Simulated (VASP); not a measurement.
# MgTe (P6_3mc) in VASP: further runs, part 2 of 2

VASP 6.6.1.

## 3. Relaxation of cell and atoms, LDA

INCAR reads:

```
ALGO = Normal
EDIFF = 1E-7
EDIFFG = -0.01
ENCUT = 600
GGA = CA
IBRION = 2
ISIF = 3
ISMEAR = -1
LASPH = T
LCHARG = F
LREAL = F
LWAVE = F
NELM = 100
NSW = 40
PREC = Accurate
SIGMA = 0.05
```

KPOINTS reads:

```
k-points
0
Gamma
  7 7 4
```

POSCAR reads:

```
MgTe
1.0
    4.5200000000      0.0000000000      0.0000000000
   -2.2600000000      3.9144348251      0.0000000000
    0.0000000000      0.0000000000      7.3300000000
Te Mg
2 2
Direct
    0.6666666667      0.3333333333      0.8850000000
    0.3333333333      0.6666666667      0.3850000000
    0.6666666667      0.3333333333      0.5000000000
    0.3333333333      0.6666666667      0.0000000000
```

Potentials or basis: VASP PAW LDA potentials, release 64 (Te, Mg).

Command:

```
> cat potpaw_LDA.64/Te/POTCAR potpaw_LDA.64/Mg/POTCAR > POTCAR
> mpirun -np 1 vasp_std > vasp.out
```

OUTCAR:

```text
EDIFF = 1E-7
   EDIFFG = -0.01
   ENCUT = 600
   GGA = CA
   IBRION = 2
   ISIF = 3
   ISMEAR = -1
   LASPH = T
   LREAL = F
   NELM = 100
   NSW = 40
   PREC = Accurate

 ion  position               nearest neighbor table
   1  0.667  0.333  0.885-   4 2.74   4 2.74   4 2.74   3 2.82
   2  0.333  0.667  0.385-   3 2.74   3 2.74   3 2.74   4 2.82
   3  0.667  0.333  0.500-   2 2.74   2 2.74   2 2.74   1 2.82
   4  0.333  0.667  0.000-   1 2.74   1 2.74   1 2.74   2 2.82

  LATTYP: Found a hexagonal cell.
 ALAT       =     4.5200000000
 C/A-ratio  =     1.6216814159

  Lattice vectors:

 A1 = (   4.5200000000,   0.0000000000,   0.0000000000)
 A2 = (  -2.2600000000,   3.9144348251,   0.0000000000)
 A3 = (   0.0000000000,   0.0000000000,   7.3300000000)

Analysis of symmetry for initial positions (statically):
=====================================================================
 Subroutine PRICEL returns:
 Original cell was already a primitive cell.

 Routine SETGRP: Setting up the symmetry group for a
 hexagonal supercell.

 Subroutine GETGRP returns: Found 12 space group operations
 (whereof  6 operations were pure point group operations)
 out of a pool of 24 trial point group operations.

The static configuration has the point symmetry C_3v.
 The point group associated with its full space group is C_6v.

Analysis of symmetry for dynamics (positions and initial velocities):
=====================================================================
 Subroutine PRICEL returns:
 Original cell was already a primitive cell.

 Routine SETGRP: Setting up the symmetry group for a
 hexagonal supercell.

 Subroutine GETGRP returns: Found 12 space group operations
 (whereof  6 operations were pure point group operations)
 out of a pool of 24 trial point group operations.

The dynamic configuration has the point symmetry C_3v.
 The point group associated with its full space group is C_6v.

 Subroutine INISYM returns: Found 12 space group operations
 (whereof  6 operations are pure point group operations),
 and found     1 'primitive' translations

----------------------------------------------------------------------------------------

                                     Primitive cell

  volume of cell :     129.6915

  direct lattice vectors                    reciprocal lattice vectors
     4.520000000  0.000000000  0.000000000     0.221238938  0.127732360  0.000000000
    -2.260000000  3.914434825  0.000000000     0.000000000  0.255464721  0.000000000
     0.000000000  0.000000000  7.330000000     0.000000000  0.000000000  0.136425648

  length of vectors
     4.520000000  4.520000000  7.330000000     0.255464721  0.255464721  0.136425648

  position of ions in fractional coordinates (direct lattice)
     0.666666667  0.333333333  0.885000000
     0.333333333  0.666666667  0.385000000
     0.666666667  0.333333333  0.500000000
     0.333333333  0.666666667  0.000000000

  ion indices of the primitive-cell ions
   primitive index   ion index
                 1           1
                 2           2
                 3           3
                 4           4

----------------------------------------------------------------------------------------

 KPOINTS: k-points

Automatic generation of k-mesh.
 Grid dimensions read from file:
 generate k-points for:    7    7    4

 Generating k-lattice:

  Cartesian coordinates                     Fractional coordinates (reciprocal lattice)
     0.031605563  0.018247480  0.000000000     0.142857143  0.000000000  0.000000000
     0.000000000  0.036494960  0.000000000     0.000000000  0.142857143  0.000000000
     0.000000000  0.000000000  0.034106412     0.000000000  0.000000000  0.250000000

  Length of vectors
     0.036494960  0.036494960  0.034106412

  Shift w.r.t. Gamma in fractional coordinates (k-lattice)
     0.000000000  0.000000000  0.000000000

 Subroutine IBZKPT returns following result:
 ===========================================

 Found     24 irreducible k-points:

 Following reciprocal coordinates:
            Coordinates               Weight
  0.000000  0.000000  0.000000      1.000000
  0.142857  0.000000  0.000000      6.000000
  0.285714  0.000000  0.000000      6.000000
  0.428571  0.000000  0.000000      6.000000
  0.142857  0.142857  0.000000      6.000000
  0.285714  0.142857  0.000000     12.000000
[... 16 lines left out ...]
  0.428571  0.142857  0.500000      6.000000
  0.285714  0.285714  0.500000      6.000000
   k-points           NKPTS =     24   k-points in BZ     NKDIM =     24   number of bands    NBANDS=     12
   number of dos      NEDOS =    301   number of ions     NIONS =      4
   total plane-waves  NPLWV =  77760
   dimension x,y,z NGX =    36 NGY =   36 NGZ =   60
   dimension x,y,z NGXF=    72 NGYF=   72 NGZF=  120
   ions per type =               2   2
   NGX,Y,Z   is equivalent  to a cutoff of  13.24, 13.24, 13.61 a.u.
   NGXF,Y,Z  is equivalent  to a cutoff of  26.48, 26.48, 27.22 a.u.
 SYSTEM =  unknown system
   PREC   = accura    normal or accurate (medium, high low for compatibility)
   ISTART =      0    job   : 0-new  1-cont  2-samecut
   ICHARG =      2    charge: 1-file 2-atom 10-const
   ISPIN  =      1    spin polarized calculation?
   LNONCOLLINEAR =      F non collinear calculations
   LSORBIT =      F    spin-orbit coupling
   LASPH  =      T    aspherical Exc in radial PAW
   ENCUT  =  600.0 eV  44.10 Ry    6.64 a.u.   9.03  9.03 14.64*2*pi/ulx,y,z
   NELM   =    100;   NELMIN=  2; NELMDL= -5     # of ELM steps
   EDIFF  = 0.1E-06   stopping-criterion for ELM
   LREAL  =      F    real-space projection
   EDIFFG = -.1E-01   stopping-criterion for IOM
   NSW    =     40    number of steps for IOM
   IBRION =      2    ionic relax: 0-MD 1-quasi-New 2-CG
   NFREE  =      1    steps in history (QN), initial steepest desc. (CG)
   ISIF   =      3    stress and relaxation
   ISYM   =      2    0-nonsym 1-usesym 2-fastsym
   POTIM  = 0.5000    time-step for ionic-motion
   TEBEG  =    0.0;   TEEND  =   0.0 temperature during run
   PSTRESS=    0.0 pullay stress
   NELECT =      16.0000    total number of electrons
   NUPDOWN=      -1.0000    fix difference up-down
   EMIN   =  10.00;   EMAX   =-10.00  energy-range for DOS
   EFERMI =   0.00;   METHOD = LEGACY
   ISMEAR =    -1;   SIGMA  =   0.05  broadening in eV -4-tet -1-fermi 0-gaus
   EFERMI_NEDOS =   21; number of points for ismear=-14 and -15
   IALGO  =     38    algorithm
   IMIX   =      4    mixing-type and parameters
     AMIX     =   0.40;   BMIX     =  1.00
     AMIX_MAG =   1.60;   BMIX_MAG =  1.00
  volume/ion in A,a.u.               =      32.42       218.80
  Fermi-wavevector in a.u.,A,eV,Ry     =   0.814975  1.540080  9.036777  0.664184
  Thomas-Fermi vector in A             =   1.924979
   LORBIT       =      0    0 simple, 1 ext, 2 COOP (PROOUT), +10 PAW based schemes
   GGA     = CA    functional components
   LHFCALC =     F    Hartree Fock is set to
   AEXX    =    0.0000 exact exchange contribution
   IVDW    =     0    specifies the selected vdW correction
   LEPSILON=     F    determine dielectric tensor
   LRPA    =     F    only Hartree local field effects (RPA)
 conjugate gradient relaxation of ions
 non-spin polarized calculation
  energy-cutoff  :      600.00
  volume of cell :      129.69
 maximum number of plane-waves:      4363
   NGX = 19   NGY = 19   NGZ = 29

--------------------------------------- Ionic step        1  -------------------------------------------

 number of electron      16.0000000 magnetization

 Free energy of the ion-electron system (eV)
  ---------------------------------------------------
  ext. energy  EPLUGINS =         0.00000000
  ---------------------------------------------------
  free energy    TOTEN  =       -14.60584489 eV

  energy without entropy =      -14.60584489  energy(sigma->0) =      -14.60584489

------------------------ aborting loop because EDIFF is reached ----------------------------------------

  FORCE on cell =-STRESS in cart. coord.  units (eV):
  Direction    XX          YY          ZZ          XY          YZ          ZX
  --------------------------------------------------------------------------------------
  -------------------------------------------------------------------------------------
  Total        0.2127117      0.2127117     -0.7740681      0.0000000      0.0000000      0.0000000
  in kB        2.6277894      2.6277894     -9.5626503      0.0000000      0.0000000      0.0000000
  external PRESSURE =      -1.4356905 kB  Pullay stress =       0.0000000 kB
[... 289 lines left out ...]
  energy  without entropy=      -14.6192887986  energy(sigma->0) =      -14.61928880

--------------------------------------- Ionic step        9  -------------------------------------------

 number of electron      16.0000000 magnetization

 Free energy of the ion-electron system (eV)
  ---------------------------------------------------
  ext. energy  EPLUGINS =         0.00000000
  ---------------------------------------------------
  free energy    TOTEN  =       -14.61940192 eV

  energy without entropy =      -14.61940192  energy(sigma->0) =      -14.61940192

 E-fermi :   3.1260     XC(G=0):  -8.2981

 val. band max:        2.0694774668   @ k =   0.0000   0.0000   0.0000
 cond. band min:       4.5217686009   @ k =   0.0000   0.0000   0.0000
 fundamental gap:      2.4522911340
 Fermi energy:         3.1259565822

 k-point     1 :       0.0000    0.0000    0.0000
  band No.  band energies     occupation
      1      -8.3623      2.00000
      2      -7.6981      2.00000
      3      -1.3798      2.00000
      4       1.5440      2.00000
      5       1.5440      2.00000
      6       2.0568      2.00000
      7       2.0568      2.00000
      8       2.0695      2.00000
      9       4.5218      0.00000
     10       4.9857      0.00000
     11       7.3013      0.00000
     12       7.3013      0.00000
[... 374 lines left out ...]
  FREE ENERGIE OF THE ION-ELECTRON SYSTEM (eV)
  ---------------------------------------------------
  free  energy   TOTEN  =       -14.6194019163 eV

  energy  without entropy=      -14.6194019163  energy(sigma->0) =      -14.61940192

 reached required accuracy - stopping structural energy minimisation
```

Wall time 3 min (1 thread of Intel Xeon Platinum 8259CL at 2.50GHz (Skylake/Cascade Lake), shared host); peak memory 0.25 GiB.

What came out:

```
Free energy                            : -14.6194 eV
Relaxed volume                         : 32.27 Å³/atom
Relaxed cell                           : a = 4.509 Å, b = 4.509 Å, c = 7.333 Å, α = 90.00°, β = 90.00°, γ = 120.00°
Space group after relaxing (to 0.05 Å) : P6_3mc (No. 186)
Energy gained by relaxing              : 3.4 meV/atom
Ionic steps                            : 9
Pressure after relaxing                : 0.0 GPa
Band gap on the k mesh                 : 2.45 eV, direct
```

Step by step:
| step | energy change (eV) | largest force (eV/Å) | pressure (GPa) | volume (Å³) |
| --- | --- | --- | --- | --- |
| 1 | 0.0000 | 0.2213 | -0.14 | 129.69 |
| 2 | -0.0105 | 0.0702 | -0.03 | 129.14 |
| 3 | -0.0107 | 0.0414 | 0.00 | 129.05 |
| 4 | -0.0114 | 0.0355 | 0.01 | 129.02 |
| 5 | -0.0130 | 0.0167 | 0.04 | 128.96 |
| 6 | -0.0131 | 0.0254 | 0.08 | 128.82 |
| 7 | -0.0135 | 0.0048 | 0.06 | 128.89 |
| 8 | -0.0134 | 0.0063 | -0.10 | 129.41 |
| 9 | -0.0136 | 0.0004 | 0.00 | 129.09 |

Final structure:
```xyz
4
Lattice="4.5088 0.0000 0.0000 -2.2544 3.9047 0.0000 0.0000 0.0000 7.3326" Properties=species:S:1:pos:R:3 pbc="T T T"
Te    2.2544    1.3016    6.4586
Te    0.0000    2.6031    2.7922
Mg    2.2544    1.3016    3.6972
Mg    0.0000    2.6031    0.0308
```

Levels at points of the mesh, in eV from the valence-band top:
| k point | band 4 | band 5 | band 6 | band 7 | band 8 | band 9 | band 10 | band 11 | band 12 |
| --- | --- | --- | --- | --- | --- | --- | --- | --- | --- |
| (0.00, 0.00, 0.00) | -0.53 | -0.53 | -0.01 | -0.01 | 0.00 | 2.45 | 2.92 | 5.23 | 5.23 |
| (0.00, 0.00, 0.50) | -2.13 | -0.28 | -0.28 | -0.28 | -0.28 | 3.44 | 3.44 | 5.49 | 5.49 |

Caveat: spin-orbit coupling is left out, which moves the levels of the heavy elements. A hybrid or GW would open this gap; LDA tends to underestimate it.

## 4. Relaxation of cell and atoms, PBEsol

INCAR reads:

```
ALGO     = Normal         # electronic algorithm
EDIFF    = 1E-6           # SCF threshold, eV
EDIFFG   = -0.005         # ionic threshold
ENCUT    = 600            # plane-wave cutoff, eV
GGA      = PS             # functional
IBRION   = 2              # ionic algorithm
ISIF     = 3              # what is computed and relaxed
ISMEAR   = -1             # smearing method
LASPH    = T              # aspherical terms in the spheres
LCHARG   = F              # write CHGCAR
LREAL    = F              # projectors in reciprocal space
LWAVE    = F              # write WAVECAR
NELM     = 100            # most SCF steps
NSW      = 60             # ionic steps
PREC     = Accurate       # precision mode
SIGMA    = 0.05           # smearing width, eV
```

KPOINTS is that of step 3.

POSCAR is that of step 3.

Potentials or basis: VASP PAW PBE potentials, release 64 (Te, Mg).

Command:

```
> cat potpaw_PBE.64/Te/POTCAR potpaw_PBE.64/Mg/POTCAR > POTCAR
> mpirun -np 1 vasp_std > vasp.out
```

It took 3 min on 1 thread of Intel Xeon Platinum 8259CL at 2.50GHz (Skylake/Cascade Lake), shared host; peak memory 0.3 GiB.

Results (log left out):

- Free energy: -13.7923 eV
- Relaxed volume: 33.40 Å³/atom
- Relaxed cell: a = 4.561 Å, b = 4.561 Å, c = 7.414 Å, α = 90.00°, β = 90.00°, γ = 120.00°
- Space group after relaxing (to 0.05 Å): P6_3mc (No. 186)
- Energy gained by relaxing: 6.8 meV/atom
- Ionic steps: 9
- Pressure after relaxing: 0.0 GPa
- Band gap on the k mesh: 2.39 eV, direct

Step by step:
```tsv
step	energy change (eV)	largest force (eV/Å)	pressure (GPa)	volume (Å³)
1	0.0000	0.2272	1.20	129.69
2	-0.0242	0.0564	-0.18	134.28
3	-0.0244	0.0682	-0.09	133.95
4	-0.0252	0.0423	-0.02	133.67
5	-0.0256	0.0141	0.06	133.39
6	-0.0264	0.0135	0.04	133.48
7	-0.0274	0.0095	-0.02	133.74
8	-0.0274	0.0095	-0.03	133.75
9	-0.0274	0.0019	0.01	133.59
```

Final structure:
```
CELL_PARAMETERS angstrom
4.56135 0.00000 0.00000
-2.28068 3.95025 0.00000
0.00000 0.00000 7.41418
ATOMIC_POSITIONS crystal
Te 0.66667 0.33333 0.88085
Te 0.33333 0.66667 0.38085
Mg 0.66667 0.33333 0.50415
Mg 0.33333 0.66667 0.00415
```

Levels at points of the mesh, in eV from the valence-band top:
```tsv
k point	band 4	band 5	band 6	band 7	band 8	band 9	band 10	band 11	band 12
(0.00, 0.00, 0.00)	-0.51	-0.51	-0.02	-0.02	0.00	2.39	2.91	5.23	5.23
(0.00, 0.00, 0.50)	-2.04	-0.28	-0.28	-0.28	-0.28	3.40	3.40	5.48	5.48
```

Caveat: the PAW data sets were made with another functional, which shifts forces and pressure a little; spin-orbit coupling is left out, which moves the levels of the heavy elements.

## 5. For comparison

An earlier run on the cell as given: functional PBE; potentials or basis VASP PAW PBE potentials, release 64 (Te, Mg); cutoff 520 eV; k mesh 7 × 7 × 4; occupations fermi-dirac, width 0.05 eV; no spin polarisation.

- Pressure: 2.4 GPa
- Largest force: 0.235 eV/Å
- Band gap on the k mesh: 2.55 eV, direct

## 6. The runs side by side

```csv
task,level,potentials or basis,cell,cutoff (eV),gap on the mesh (eV),pressure (GPa),relaxed volume (Å³/atom),largest force (eV/Å)
relaxation of cell and atoms,PBE,"VASP PAW PBE potentials, release 64 (Te, Mg)",relaxed,600,2.36,0.0,34.49,0.01
relaxation of cell and atoms,LDA,"VASP PAW LDA potentials, release 64 (Te, Mg)",relaxed,600,2.45,0.0,32.27,-
relaxation of cell and atoms,PBEsol,"VASP PAW PBE potentials, release 64 (Te, Mg)",relaxed,600,2.39,0.0,33.40,-
single point,PBE,"VASP PAW PBE potentials, release 64 (Te, Mg)",as given,520,2.55,2.4,-,0.24
```

Alike in all rows: no spin polarisation; k mesh 7 × 7 × 4; smearing fermi-dirac 0.05 eV.

Caveats: spin-orbit coupling is left out, which moves the levels of the heavy elements; the PAW data sets were made with another functional, which shifts forces and pressure a little (some runs).

Absolute energies hang on the potentials; compare differences alone.
